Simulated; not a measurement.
Ge: what changed settings do

The reference input for the program (plane-wave DFT with PAW):

```yaml
crystal:
  lattice:
    - [0.0, 2.098360525, 2.098360525]
    - [2.098360525, 0.0, 2.098360525]
    - [2.098360525, 2.098360525, 0.0]
  atoms:
    - { symbol: Ge, position: [0.0, 0.0, 0.0] }
basis:
  ecutwfc: 420
kpoints:
  mp_grid: { grid: [10, 10, 10] }
hamiltonian:
  xc: pbe
scf:
  occupations: { method: gaussian, width: 0.1 }
output:
  forces: true
  stress: true
  eigenvalues: true
```

Command:

```bash
dft run input.yaml --threads 1 --pin off --max-ram 1331MiB --backend cpu --events-out ev --progress --plain --runs-dir out
```

The run converges in 6 SCF iterations on 47 irreducible k-points: pressure 3.86 GPa, no gap.

These settings were drawn at random to show what each does; none of the numbers is a converged property of the crystal. Each trial's input is given as a difference from the reference's; energies are extrapolated to zero smearing where there is one, and pressure is positive in compression. Charged cells sit in a uniform background, and their pressures hang on that convention.

Trial 1 (volume scaled):

```diff
 crystal:
   lattice:
-    - [0.0, 2.098360525, 2.098360525]
-    - [2.098360525, 0.0, 2.098360525]
-    - [2.098360525, 2.098360525, 0.0]
+    - [0.0, 2.1395152974, 2.1395152974]
+    - [2.1395152974, 0.0, 2.1395152974]
+    - [2.1395152974, 2.1395152974, 0.0]
 kpoints:
-  mp_grid: { grid: [10, 10, 10] }
+  mp_grid: { grid: [4, 4, 4], shift: [0.25, 0.25, 0.25] }
```

The run converges in 6 SCF iterations on 20 irreducible k-points: energy 75.6 meV per atom above the reference, pressure 0.64 GPa, no gap. It warns that the mesh lowers the symmetry.

Trial 2:

```diff
 basis:
-  ecutwfc: 420
+  ecutwfc: "23 Ry"
 hamiltonian:
-  xc: pbe
+  xc: rpbe
 scf:
-  occupations: { method: gaussian, width: 0.1 }
+  occupations: { method: fermi_dirac, width: "600 K" }
+  n_extra_bands: 12
```

The run converges in 6 SCF iterations on 47 irreducible k-points: pressure 5.48 GPa, no gap. It warns that the cutoff lies under the recommended one, 420 eV for these potentials.

Trial 3:

```diff
+total_charge: 0.25
 basis:
-  ecutwfc: 420
+  ecutwfc: "31 Ry"
 kpoints:
-  mp_grid: { grid: [10, 10, 10] }
+  mp_grid: { grid: [2, 2, 2] }
+  band_path: { path: [VBM, CBM], npoints: 5 }
 hamiltonian:
+  dispersion: none
 scf:
+  mixing: { algorithm: broyden, ndim: 12, preconditioner: local_kerker }
+  max_iter: 90
```

The run converges in 8 SCF iterations on 3 irreducible k-points: pressure -8.64 GPa (with the neutralising background of the charged cell), no gap.

Trial 4:

```diff
 scf:
+  max_iter: 30
+  convergence: { dr2_threshold: "1e-11 eV" }
+md:
+  timestep: 1.0
+  n_steps: 6
+  ensemble: berendsen
+  temperature: 2500
+  initial_velocities: maxwell_boltzmann
+  seed: 23
```

The program refuses the input:

```text
Error: YAML parse error: error: line 25 column 13: unknown variant `berendsen`, expected one of nve, nve_milne, nvt_langevin, nvt_nose_hoover, npt_langevin
```

Next try, with these keys changed back:

```diff
-md:
-  timestep: 1.0
-  n_steps: 6
-  ensemble: berendsen
-  temperature: 2500
-  initial_velocities: maxwell_boltzmann
-  seed: 23
```

The run converges in 6 SCF iterations on 47 irreducible k-points: the reference's energy to 0.01 meV per atom, pressure 3.86 GPa, no gap.

Trial 5:

```diff
 basis:
-  ecutwfc: 420
+  ecutwfc: 470
+  ecutrho_ratio: 4
 kpoints:
-  mp_grid: { grid: [10, 10, 10] }
+  mp_grid: { grid: [4, 4, 4] }
 hamiltonian:
+  dispersion: d3bjatm
 scf:
-  occupations: { method: gaussian, width: 0.1 }
+  occupations: { method: tetrahedron }
+  max_iter: 30
+  convergence: { dr2_threshold: "1e-4 eV" }
```

The run converges in 5 SCF iterations on 8 irreducible k-points: pressure 3.41 GPa, no gap. It warns that the printed bands weren't solved further after the SCF; that the SCF threshold is loose for the forces; that the SCF threshold is loose for the stress; that forces and stress under tetrahedra may miss the energy's slope.

Trial 6:

```diff
-basis:
-  ecutwfc: 420
+basis: {}
 kpoints:
-  mp_grid: { grid: [10, 10, 10] }
+  mp_grid: { grid: [4, 4, 4] }
 scf:
-  occupations: { method: gaussian, width: 0.1 }
+  occupations: { method: tetrahedron_uncorrected }
```

The run converges in 6 SCF iterations on 8 irreducible k-points: energy 969 meV per atom above the reference, pressure 15.29 GPa, no gap. It warns that the printed bands weren't solved further after the SCF.

Trial 7 (volume scaled):

```diff
 crystal:
   lattice:
-    - [0.0, 2.098360525, 2.098360525]
-    - [2.098360525, 0.0, 2.098360525]
-    - [2.098360525, 2.098360525, 0.0]
+    - [0.0, 1.9892680428, 1.9892680428]
+    - [1.9892680428, 0.0, 1.9892680428]
+    - [1.9892680428, 1.9892680428, 0.0]
 basis:
-  ecutwfc: 420
+  ecutwfc: 270
+  ecutrho_ratio: 4
 hamiltonian:
-  xc: pbe
+  xc: r2scan
 scf:
+  mixing: { algorithm: msr1, beta: 0.069, ndim: 12 }
+  initial_density: { chi_scale: 0, normalization: atom }
+  max_iter: 62
```

The run converges in 7 SCF iterations on 47 irreducible k-points: pressure 20.12 GPa (unreliable at so low a cutoff), no gap. It warns that the cutoff lies under the recommended one, 500 eV for these potentials.

Trial 8 (strained):

```diff
 crystal:
   lattice:
-    - [0.0, 2.098360525, 2.098360525]
-    - [2.098360525, 0.0, 2.098360525]
-    - [2.098360525, 2.098360525, 0.0]
+    - [0.0903564275, 2.0696130989, 2.059938374]
+    - [2.1990498439, -0.0012582727, 2.1515530742]
+    - [2.2001054864, 2.1622834416, -0.0023139152]
 basis:
-  ecutwfc: 420
+  ecutwfc: 340
+  xc_grid: 1
 kpoints:
-  mp_grid: { grid: [10, 10, 10] }
+  mp_grid: { grid: [9, 1, 8] }
+  band_path: { path: [VBM, CBM], npoints: 5 }
 scf:
+  mixing: { beta: 0.11, ndim: 6, preconditioner: kerker_dos }
+  initial_density: { chi_scale: 0, normalization: atom }
+  max_iter: 59
```

The run converges in 7 SCF iterations on 37 irreducible k-points: energy 90.1 meV per atom below the reference, pressure -0.93 GPa, no gap. It warns that the cutoff lies under the recommended one, 420 eV for these potentials.

Trial 9:

```diff
 scf:
-  occupations: { method: gaussian, width: 0.1 }
+  occupations: { method: tetrahedron_uncorrected }
+  mixing: { algorithm: anderson }
+  max_iter: 96
```

The run converges in 6 SCF iterations on 47 irreducible k-points: energy 174 meV per atom above the reference, pressure 6.41 GPa, no gap. It warns that the printed bands weren't solved further after the SCF.

Trial 10:

```diff
 scf:
-  occupations: { method: gaussian, width: 0.1 }
+  occupations: { method: tetrahedron }
+  algorithm: density_mixing
+  max_iter: 30
+  convergence: { dr2_threshold: "1e-7 eV" }
+  self_checks: high
```

The run converges in 5 SCF iterations on 47 irreducible k-points: energy 7.48 meV per atom below the reference, pressure 4.56 GPa, no gap. It warns that the printed bands weren't solved further after the SCF; that the SCF threshold is loose for the stress; that forces and stress under tetrahedra may miss the energy's slope.

Wall time of the runs, where recorded: RPBE single point, 2.2 s; PBE single point (8 runs), 1 to 15 s each; PBE+D3(BJ)+ATM single point, 2.6 s; r2SCAN single point, 2.6 s. They ran on one thread (processor not recorded). This isn't a like-for-like benchmark. The program was a development build.
